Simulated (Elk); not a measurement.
Moving the functional in AlN

It takes space group P6_3mc (No. 186, hexagonal). Conventional cell: a = 3.113 Å, b = 3.113 Å, c = 4.981 Å, α = 90.00°, β = 90.00°, γ = 120.00°. Around Al (site symmetry 3m) lie 4 N at 1.89 Å. N (site symmetry 3m) has 4 Al at 1.89 Å as nearest neighbours.

Kept alike: task band structure; k mesh 10 × 10 × 6; occupations fermi-dirac, width 0.05 eV; no spin polarisation. Program: Elk, all-electron APW+lo. The mesh is that of the run's cell of 4 atoms. No spin-orbit coupling.

| run | band gap (eV) |
| --- | --- |
| A | 4.223 |
| B | 5.551 |
| C | 4.144 |

Gaps are the smaller of the mesh's and the band path's.

Task: The runs differ in the functional alone: PBE; PBEsol; TB-mBJ. Which run is which?

Result: Run A is PBE; run B is TB-mBJ; run C is PBEsol. The band gap runs from 4.144 (PBEsol) to 5.551 eV (TB-mBJ). From PBE: PBEsol -0.079; TB-mBJ +1.328.

Timing: 3 timed runs behind this (inputs of 4 atoms) took 43 s to 2 min of wall time each, on 4 to 8 threads of AMD EPYC 7R43 (Zen 3) or AMD EPYC 9R45 (Zen 5). The hosts were shared with other jobs.
